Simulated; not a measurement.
TiPd, DFT, PBE, all-electron PAW with datasets made for the crystal, scalar-relativistic, run on 1 thread of Arm Neoverse V2 on a shared host.

The cell is COD entry 1523469, as deposited and not checked against the literature; nothing was relaxed. The listed cell was then made from it by scaling, straining or moving an atom.

Command: `dft run input.yaml --threads 1 --pin off --max-ram 2048MiB --backend cpu --events-out ev --progress --plain --runs-dir out`

```yaml
crystal:
  lattice:
    - [3.18, -0.0477, -0.0477]
    - [-0.0477, 3.18, -0.0477]
    - [-0.0477, -0.0477, 3.18]
  atoms:
    - { symbol: Ti, position: [0.5, 0.5, 0.5] }
    - { symbol: Pd, position: [0.0, 0.0, 0.0] }
kpoints:
  mp_grid: { grid: [13, 13, 13] }
scf:
  occupations: { method: fermi_dirac, width: 0.08 }
hamiltonian:
  xc: pbe
  pseudopotentials: { kind: all_electron, datasets: crystal }
output:
  forces: true
  stress: true
  eigenvalues: true
  efg: { contact_densities: true }
```

Question: How large is the problem that the program sets up?

Answer: 231 irreducible k-points, 353 plane waves at Γ, 13 bands.

Question: Estimate the wall time and the peak memory.

Answer: 20 s of wall time for 10 SCF iterations, with a peak of 0.66 GiB. Times on shared machines scatter by tens of per cent.

Question: And the same cell and mesh by full-potential LAPW, asked for forces, stress, eigenvalues, on the same hardware?

Answer: 69 s, peak memory 0.81 GiB.

Question: And the same cell and mesh by frozen-core PAW, asked for forces, stress, eigenvalues, efg, on the same hardware?

Answer: 7.3 s, peak memory 0.43 GiB.
